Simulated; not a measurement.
# CuO (P4/mmm): relaxation of cell and atoms with r2SCAN+U

Aim: the relaxation of cell and atoms of CuO with r2SCAN+U.

Everything below comes from runs of the program. Logs are shortened: lines on timing, memory, paths and dates and some standing lists are left out, and cuts for length are marked.

## (1) Starting point

It takes space group P4/mmm (No. 123, tetragonal). Conventional cell: a = 4.161 Å, b = 4.161 Å, c = 3.888 Å, α = 90.00°, β = 90.00°, γ = 90.00°. Cu (site symmetry mmm) has 4 O at 1.94 to 2.08 Å as nearest neighbours. Cu (site symmetry 4/mmm) is surrounded by 6 O at 1.94 to 2.08 Å. O (site symmetry 4/mmm) is surrounded by 6 Cu at 1.94 to 2.08 Å. Around O (site symmetry mmm) lie 4 Cu at 1.94 to 2.08 Å.

Measurements of this composition are mostly on another form, of space group No. 15.

## (2) Relaxation of cell and atoms, r2SCAN+U

File input.yaml:

```yaml
crystal:
  lattice:
    - [4.160937, 0.0, 0.0]
    - [0.0, 4.160937, 0.0]
    - [0.0, 0.0, 3.887643]
  atoms:
    - { symbol: Cu, position: [0.5, 0.0, 0.5] }
    - { symbol: Cu, position: [0.0, 0.5, 0.5] }
    - { symbol: Cu, position: [0.0, 0.0, 0.0] }
    - { symbol: O, position: [0.0, 0.0, 0.5] }
    - { symbol: O, position: [0.5, 0.0, 0.0] }
    - { symbol: O, position: [0.0, 0.5, 0.0] }
hamiltonian:
  xc: r2scan
  pseudopotentials: { kind: paw }
  hubbard: { sites: [{ species: Cu, l: d, u_eff: 4.5 }] }
kpoints:
  mp_grid: { grid: [7, 7, 7] }
scf:
  occupations: { method: fermi_dirac, width: 0.05 }
output:
  forces: true
  stress: true
  eigenvalues: true
relax:
  f_tol: 0.01
  max_steps: 40
  cell: { stress_tol: 0.05 }
```

Potentials or basis: built-in PAW.

On the command line:

```bash
$ dft run input.yaml --threads 2 --pin off --max-ram 5632MiB --backend cpu --events-out ev --progress --plain --runs-dir out
```

Log:

```text
Warning: RAYON_NUM_THREADS=2 ignored (pool sized by the plan → 2); use --threads N
Cu: projections on atomic orbitals take those of the free atom [Ne] 3s2 3p6 3d10 4s1, of charge +0.00 (hamiltonian.pseudopotentials.projection_atoms); the dataset's partial waves leave at most 2.0e-6 of an orbital's norm unspanned inside its sphere
O: projections on atomic orbitals take those of the free atom [He] 2s2 2p4, of charge +0.00 (hamiltonian.pseudopotentials.projection_atoms); the dataset's partial waves leave at most 1.9e-8 of an orbital's norm unspanned inside its sphere
Engine: dft, x86_64-unknown-linux-gnu
Pseudopotentials: kind: paw
Pseudopotential: Cu, paw, valence charge 19, recommended cutoff 500 eV (meta_gga), Cu.paw
Pseudopotential: O, paw, valence charge 6, recommended cutoff 500 eV (meta_gga), O.paw
Functional definition: r2SCAN
  parameter k0 = 0.174
  parameter k1 = 0.065
  parameter a1 = 4.9479
  exchange = r2scan_x(k0 = k0, k1 = k1, a1 = a1)
  correlation = r2scan_c
Crystal: 6 atoms, lattice volume = 67.308 Å³
Basis set: ecut = 500 eV, 1687 PW (Γ), exchange–correlation on 128×128×120 points (64 copies of the dense FFT grid, shifted against one another)
Bands: 45, of which v1, the nominal top of the filled ones, is band 38 counted from 1 (37 counted from 0)
Symmetry: 16 space group operations
Space group: P4/mmm (ITA 123), of the structure as read, at distance tolerance 4.1e-5 Å
k-points: 40 of 343
Non-local potential: Cu, projectors of the file, l = 0: 3, l = 1: 2, l = 2: 3, l = 3: 1
Non-local potential: O, projectors of the file, l = 0: 2, l = 1: 2, l = 2: 1
PAW form: soft (Blöchl's): semilocal exchange-correlation on the pseudo side does not see the compensation charge
PAW frozen core: Cu, regenerated for the run's functional (the file was generated under x = pbe(κ = 0.804, μ = 0.2195149727645171), c = pbe(β = 0.06672455060314922))
PAW frozen core: O, regenerated for the run's functional (the file was generated under x = pbe(κ = 0.804, μ = 0.2195149727645171), c = pbe(β = 0.06672455060314922))
PAW one-centre angular grid: Cu, 590 points (default); XC on 160 Gauss nodes
PAW one-centre angular grid: O, 302 points (default); XC on 160 Gauss nodes
Initial density: superposition of atomic densities (chi_scale 0.1, normalization cell, long waves of neutral atoms under a Hubbard term (reshape's long-wave potential 0.03 eV rms, cloud 1.98 Å wide))
Initial wavefunctions: pseudopotential atomic-orbital guess
Functional: x = r2scan, c = r2scan; τ floored in thin density (d = 2e-4 eV/Å³)
SCF iter   1: F=—  HF=-21591.100796 eV  |F-HF|=—  |Δ(HF+E_count)|=         —  Δρ=1.00e-1  dr2=4.38e0  dr2_τ=1.96e-2  ethr=3.10e-3  ⟨swp⟩=5.8  Hψ=5877  notcnv=0  defer=3
preconditioner: auto → LDOS  [metal: Δε(μ)=0.005 eV  Ē_g=13.017 eV  σ=0.050 eV  W_gap=0.02  n_scr=26 (ndim 8)  ℏωp=32.3 eV  f_vac=0.111  D(μ)=3.27/eV (n_scr^D=26)  β→1.0]
SCF iter   2: F=—  HF=-21599.738315 eV  |F-HF|=—  |Δ(HF+E_count)|=    8.64e0  Δρ=3.79e-1  dr2=6.71e1  dr2_τ=8.04e-1  ethr=3.10e-3  ⟨swp⟩=3.9  Hψ=4510  notcnv=0  defer=68  recentre
SCF iter   3: F=—  HF=-21591.125054 eV  |F-HF|=—  |Δ(HF+E_count)|=    8.61e0  Δρ=8.25e-2  dr2=3.01e0  dr2_τ=7.80e-2  ethr=3.10e-3  ⟨swp⟩=3.0  Hψ=4739  notcnv=0  defer=73
SCF iter   4: F=—  HF=-21591.053105 eV  |F-HF|=—  |Δ(HF+E_count)|=   7.19e-2  Δρ=3.24e-2  dr2=2.81e-1  dr2_τ=2.42e-2  ethr=3.10e-3  ⟨swp⟩=2.1  Hψ=2432  notcnv=0  defer=74
SCF iter   5: F=—  HF=-21591.191225 eV  |F-HF|=—  |Δ(HF+E_count)|=   1.38e-1  Δρ=2.27e-2  dr2=1.61e-1  dr2_τ=1.17e-2  ethr=3.75e-4  ⟨swp⟩=2.2  Hψ=2445  notcnv=0  defer=73
SCF iter   6: F=—  HF=-21591.219744 eV  |F-HF|=—  |Δ(HF+E_count)|=   2.85e-2  Δρ=1.07e-2  dr2=4.06e-2  dr2_τ=1.79e-3  ethr=2.15e-4  ⟨swp⟩=2.1  Hψ=2770  notcnv=0  defer=71
SCF iter   7: F=—  HF=-21591.233573 eV  |F-HF|=—  |Δ(HF+E_count)|=   1.38e-2  Δρ=1.37e-2  dr2=9.34e-2  dr2_τ=1.11e-3  ethr=5.41e-5  ⟨swp⟩=2.0  Hψ=2109  notcnv=0  defer=71
SCF iter   8: F=—  HF=-21591.224054 eV  |F-HF|=—  |Δ(HF+E_count)|=   9.52e-3  Δρ=2.26e-3  dr2=1.66e-3  dr2_τ=8.03e-5  ethr=5.41e-5  ⟨swp⟩=2.0  Hψ=2716  notcnv=0  defer=71
[... 67 lines left out ...]
SCF iter   3: F=—  HF=-21591.234937 eV  |F-HF|=—  |Δ(HF+E_count)|=   6.07e-7  Δρ=1.17e-4  dr2=4.95e-6  dr2_τ=1.36e-7  ethr=7.99e-10  ⟨swp⟩=2.2  Hψ=3335  notcnv=0
SCF iter   4: F=—  HF=-21591.234936 eV  |F-HF|=—  |Δ(HF+E_count)|=   1.29e-6  Δρ=1.23e-5  dr2=3.44e-8  dr2_τ=4.50e-9  ethr=7.99e-10  ⟨swp⟩=2.0  Hψ=3328  notcnv=0
SCF iter   5: F=—  HF=-21591.234936 eV  |F-HF|=—  |Δ(HF+E_count)|=   2.28e-8  Δρ=1.35e-5  dr2=7.44e-8  dr2_τ=2.51e-9  ethr=4.59e-11  ⟨swp⟩=2.0  Hψ=3309  notcnv=0
SCF iter   6: F=—  HF=-21591.234936 eV  |F-HF|=—  |Δ(HF+E_count)|=  3.60e-10  Δρ=6.98e-6  dr2=1.94e-8  dr2_τ=8.52e-10  ethr=4.59e-11  ⟨swp⟩=2.0  Hψ=3184  notcnv=0
SCF iter   7: F=—  HF=-21591.234936 eV  |F-HF|=—  |Δ(HF+E_count)|=  2.58e-10  Δρ=1.85e-6  dr2=1.37e-9  dr2_τ=1.01e-10  ethr=2.59e-11  ⟨swp⟩=1.0  Hψ=1800  notcnv=0
SCF iter   8: F=—  HF=-21591.234936 eV  |F-HF|=—  |Δ(HF+E_count)|=  3.64e-12  Δρ=7.86e-7  dr2=2.06e-10  dr2_τ=1.35e-11  ethr=1.83e-12  ⟨swp⟩=2.0  Hψ=2262  notcnv=0
SCF iter   9: F=-21591.234936 eV  HF=-21591.234936 eV  |F-HF|=7.28e-12  |Δ(HF+E_count)|=  1.82e-11  Δρ=1.97e-7  dr2=8.60e-12  dr2_τ=1.27e-12  ethr=1.00e-12  ⟨swp⟩=3.0  Hψ=6140  notcnv=0
SCF 6 converged in 9 iterations: F = -21591.234936 eV  dr2 = 8.60e-12
relax step   6: F+E_penalty+E_count = -21591.23493593 eV  Δ(F+E_penalty+E_count) = +1.262e-3 eV  max|allowed force component| = 5.654e-30 eV/Å  Δτ_max = 0.0000 Å  P = -0.004 GPa  Ω = 65.897 Å³  stress off target by 6.50e-3 GPa  SCF on the basis re-selected at this cell (its energy is not comparable with the rows above)  (9 SCF iters)
basis re-selected at this cell: Δ(F+E_penalty+E_count) = +1.262e-3 eV, ΔP = -0.004 GPa vs the last step (what re-selecting the basis moved, of the pressure what is left beyond the Pulay correction that the steps carried, after the strain that the cell walked since its last selection, with what the two solves' SCF thresholds leave and, on support functions, any second-order correction that the steps lacked; it is no measure of the basis error at this ecutwfc). This SCF's stress stands 6.50e-3 GPa from its target on what of the cell is left free (relax.cell.stress_tol is 5.00e-2 GPa) and its largest allowed force component is 5.65e-30 eV/Å (relax.f_tol is 1.00e-2 eV/Å): within both
SCF converged after 9 iterations
Free energy (F): -21591.234936 eV
Harris-Foulkes:  -21591.234936 eV  (|F-HF|=7.28e-12)
Internal energy: -21591.213329 eV  (E = F + TS)
E sigma→0 (E₀):  -21591.224132 eV
Entropy (-TS):   -0.021607 eV (-3.601 meV/atom)
Fermi energy:    9.558938 eV
--- Per-component energies (eV) ---
  E_band       = -1527.401928
  E_kinetic    = 1417.110416
  E_local      = -16013.069441  (includes V_loc(G=0)·N_el)
  E_nonlocal   = 1351.749087
  E_hartree    = 7008.434587
  E_xc         = -464.992816
  E_vxc        = -679.681962  (∫ρ·V_xc dr)
  E_hubbard    = 2.819598  (on-site DFT+U / exact-exchange correction)
  E_vhub       = -58.545118  (the Hubbard potential's part of the band-sum identity)
  E_paw        = -5526.925014  (= ΣΔE_a)
  E_vpaw       = -1607.243903  (= ΣTr[D̂ρ^β])
  E_aug_tail   = 0.003546  (compensation charges beyond the density's cutoff)
  E_vtau       = 45.406185  (kinetic-family band-sum trace: ∫τ·v_τ [+ j·A + Jᵃ·Aᵃ] dr)
  E_ewald      = -9365.344145
  E_core_change = -0.999147  (= ΣΔE_core)
  E_smearing   = -0.021607  (= −TS)
  E_closure    = 0.000000  (closes the sum)
  Σ components = -21591.234936   (vs F -21591.234936, Δ=0.00e0)
--- Forces (eV/Å), atoms counted from 1 ---
  atom   1  Cu     0.00000000    -0.00000000     0.00000000
  atom   2  Cu     0.00000000     0.00000000     0.00000000
  atom   3  Cu     0.00000000     0.00000000     0.00000000
  atom   4  O      0.00000000     0.00000000     0.00000000
  atom   5  O      0.00000000     0.00000000     0.00000000
  atom   6  O      0.00000000    -0.00000000     0.00000000
  max |Σ_I F_I| component: 3.94e-30 eV/Å
--- Stress (GPa, compression-positive) ---
       -0.006502      -0.000000      -0.000000
       -0.000000      -0.006502      -0.000000
       -0.000000      -0.000000      -0.000274
  P = ⅓ Tr σ = -0.0044 GPa (-0.044 kbar)
--- Band table (eV; the first three rows and the last of 40) ---
  k-point 0: bands = ["-105.9233", "-105.3505", "-105.3499", "-61.8132", "-61.7286", "-61.7286", "-61.3037", "-61.3022", "-61.2540", "-61.2540", "-61.0549", "-61.0549", "-11.1834", "-9.1747", "-8.7152", "3.8043", "3.9643", "3.9643", "4.7881", "4.7881", "5.1194", "5.6426", "5.8360", "6.1317", "6.1317", "6.4023", "6.4023", "6.5032", "6.5980", "6.6699", "6.6763", "6.7997", "6.9143", "6.9143", "6.9426", "7.6951", "7.9110", "8.2840", "8.2840", "11.6415", "17.0656", "18.5737", "19.5585", "19.5585", "21.6788"]
  k-point 1: bands = ["-105.9231", "-105.3506", "-105.3497", "-61.8132", "-61.7286", "-61.7286", "-61.3038", "-61.3023", "-61.2541", "-61.2541", "-61.0549", "-61.0549", "-11.1167", "-9.1682", "-8.6676", "3.4682", "3.8653", "3.8653", "4.6749", "4.6749", "5.1524", "5.5472", "5.6408", "5.7176", "5.8041", "6.0091", "6.0091", "6.4613", "6.4613", "6.5155", "6.6765", "6.9536", "7.1433", "7.1433", "7.6411", "8.1117", "8.3753", "8.4743", "8.4743", "12.2999", "17.3719", "19.0003", "19.3280", "19.3280", "20.8453"]
  k-point 2: bands = ["-105.9228", "-105.3507", "-105.3494", "-61.8133", "-61.7287", "-61.7287", "-61.3039", "-61.3025", "-61.2543", "-61.2543", "-61.0549", "-61.0549", "-10.9567", "-9.1601", "-8.5575", "2.9091", "3.6912", "3.6912", "4.3669", "4.4178", "4.4178", "4.5894", "5.2424", "5.6914", "5.7168", "5.7841", "5.7841", "6.5436", "6.6770", "6.6882", "6.6882", "6.9494", "7.5207", "7.5207", "8.1162", "8.4563", "8.8581", "8.8581", "9.1394", "13.7451", "17.9190", "18.8318", "18.8318", "20.0775", "20.1336"]
  k-point 39: bands = ["-105.9243", "-105.3515", "-105.3515", "-61.8135", "-61.7287", "-61.7287", "-61.3031", "-61.3030", "-61.2601", "-61.2478", "-61.0606", "-61.0495", "-10.5196", "-8.6706", "-8.6343", "1.5189", "1.9205", "1.9223", "3.8415", "3.8846", "3.8929", "3.9821", "3.9933", "5.8608", "5.9386", "5.9892", "6.0579", "6.2024", "6.2135", "6.4678", "7.1820", "7.5601", "7.6901", "8.7414", "9.5762", "10.6800", "10.7962", "10.8626", "10.8976", "12.5667", "17.7014", "18.9178", "19.0288", "19.9894", "20.0162"]
Occupation matrices written to <dir>
--- Relaxed structure (5 steps of the walk, 5 accepted, 1 SCFs on fresh bases) ---
  F+E_penalty+E_count = -21591.23493593 eV   max|allowed force component| = 5.654e-30 eV/Å   (the final SCF, on the basis selected at the relaxed cell)
  cell:  # Å, volume = 65.8972 Å³
    - [4.116750705591205, -1.523704084190218e-34, -3.3737546231564014e-33]
    - [4.4633756001531636e-35, 4.116750705591205, -3.0781900690711474e-36]
    - [-3.0601267019150897e-33, -2.876011839327047e-36, 3.8882829166984543]
  atoms:
    - { symbol: Cu, position: [0.5, -4.150971362479687e-35, 0.5] }
    - { symbol: Cu, position: [-1.4288080374009026e-34, 0.5, 0.5] }
    - { symbol: Cu, position: [1.900707939661752e-34, 1.788458441837891e-35, 1.0320788330633088e-36] }
    - { symbol: O, position: [-1.0427903012603234e-34, 1.4991711454327733e-35, 0.5] }
    - { symbol: O, position: [0.5, -4.828988463429182e-35, -1.1352867163696292e-35] }
    - { symbol: O, position: [1.29410864001227e-34, 0.5, 7.224551831443163e-36] }
```

It took 52 s on 2 threads of AMD EPYC 7R13 (Zen 3), shared host; peak memory 0.69 GiB.

What came out:

- Free energy: -21591.2349 eV
- Relaxed volume: 10.98 Å³/atom
- Relaxed cell: a = 4.117 Å, b = 4.117 Å, c = 3.888 Å, α = 90.00°, β = 90.00°, γ = 90.00°
- Space group after relaxing (to 0.05 Å): P4/mmm (No. 123)
- Energy gained by relaxing: 1.8 meV/atom
- Ionic steps: 6
- Pressure after relaxing: 0.0 GPa
- Band gap on the k mesh: none (metal or under the smearing width)

The path:
```csv
step,energy change (eV),largest force (eV/Å),volume (Å³)
1,0.0000,0.0000,67.31
2,-0.0072,0.0000,66.74
3,-0.0116,0.0000,65.95
4,-0.0120,0.0000,65.91
5,-0.0120,0.0000,65.90
6,-0.0108,0.0000,65.90
```

Final structure:
```
Cu O
1.0
     4.11675    0.00000    0.00000
     0.00000    4.11675    0.00000
     0.00000    0.00000    3.88828
Cu O
3 3
Direct
  0.50000 0.00000 0.50000
  0.00000 0.50000 0.50000
  0.00000 0.00000 0.00000
  0.00000 0.00000 0.50000
  0.50000 0.00000 0.00000
  0.00000 0.50000 0.00000
```

Eigenvalues of the final occupation matrices:
```
  site  spin  trace               eigenvalues
site 1     1   4.79  0.82 0.98 0.99 1.00 1.00
site 2     1   4.79  0.82 0.98 0.99 1.00 1.00
site 3     1   4.69  0.84 0.85 1.00 1.00 1.00
```

Caveat: the plane-wave basis is chosen anew once the cell has moved, so the energies of steps on either side of that aren't comparable; an odd number of electrons without spin polarisation forces a metal; a magnetic or distorted state may lie lower; the run has no spin polarisation; U without spin polarisation on a metal has little footing; the PAW data sets come from PBE, with cores solved anew for the run's functional, which leaves a small shift of forces and pressure.
